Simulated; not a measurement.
**La2Ti2O7 — coordination and ¹⁷O quadrupole coupling**

Cell: a Materials Project structure (computed, not necessarily an observed phase).

Space group Fd-3m:1 (No. 227); a = 10.4870 Å.

```
site  Wyckoff  site symmetry       x       y       z
  La      16d           .-3m  0.3750  0.3750  0.6250
  Ti      16c           .-3m  0.3750  0.3750  0.1250
  O9       8b           -43m  0.2500  0.2500  0.7500
 O11      48f           2.mm  0.7500  0.5522  0.2500
```

One atom of each set is listed; the run and its k-mesh use a cell of 22 atoms with edges of 7.42, 7.42, 7.42 Å.

Method: Kohn–Sham DFT, r2SCAN, plane waves and PAW, scalar-relativistic, 500 eV cutoff, Γ-centred 4×4×4 k-points, Fermi–Dirac smearing 0.02 eV.

Q(¹⁷O) = -25.58 mb.

Question: Order the O environments from the weakest to the strongest quadrupole coupling.
A. O11: 2 Ti at 2.01 Å, angle 135°; also 2 La at 2.62 Å
B. O9: 4 La at 2.27 Å

Answer: B (0 MHz, η = –), A (0.757 MHz, η = 0.75).

O9 sits on a cubic site, where every gradient vanishes. At O11 V_zz stands upright on the plane of its two bonds (within 1°).

Cost: the run behind this (22 atoms in its input) took 62 s of wall time on one thread of Arm Neoverse V2. Launch command: `dft run input.yaml --threads 1 --pin off --max-ram 2560MiB --backend cpu --events-out ev --progress --plain --runs-dir out`. The host was shared, so the time is rough. The program was a development build.
